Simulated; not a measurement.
# Notes on TiSi

```xyz
8
Lattice="3.6023 0.0000 0.0000 0.0000 6.4638 0.0000 0.0000 0.0000 4.9514" Properties=species:S:1:pos:R:3 pbc="T T T"
Ti    0.0000    3.2319    0.0000
Ti    1.8012    3.2319    2.4757
Si    0.0000    4.9513    3.0946
Si    0.0000    1.5125    3.0946
Si    1.8012    1.8616    0.3862
Si    1.8012    4.6022    0.3862
Ti    1.8012    0.0000    2.4757
Ti    0.0000    0.0000    0.0000
```

Level: PBE, no spin polarisation; 420 eV; 9×5×7 Γ-centred mesh; fermi-dirac occupations (width 0.1 eV); the program, fixed geometry.

- Electronic structure: It is a metal, with about 6.4 states/eV a cell as the mean within 0.25 eV of the Fermi level, mostly Ti d (73 %) and Si p (18 %).
- Charges: Bader charges in e: Ti +0.84 to +1.09, Si -1.06 to -0.93. In the mean Ti gives up most and Si takes most.
- Forces: The largest is on Si5 (and as large on other atoms): 3.58 eV/Å, components (0.00, -3.56, -0.42). It makes 125° with the line to a nearest neighbour, Ti1 at 2.30 Å.
- Stress: The pressure is 20.1 GPa (compression positive), so with the atoms held at these fractions the cell would first expand; the forces are large, so a full relaxation may end otherwise. The principal stresses 6.6, 21.7, 31.8 GPa differ, so its shape would change too.

Origin: a database entry at a rescaled volume. Caveats: forces this large suggest misplaced atoms in the database entry; atoms or cell far from equilibrium.

The run behind this (8 atoms in its input) needed 2.1 min on one thread (processor not recorded). The program was a development build.
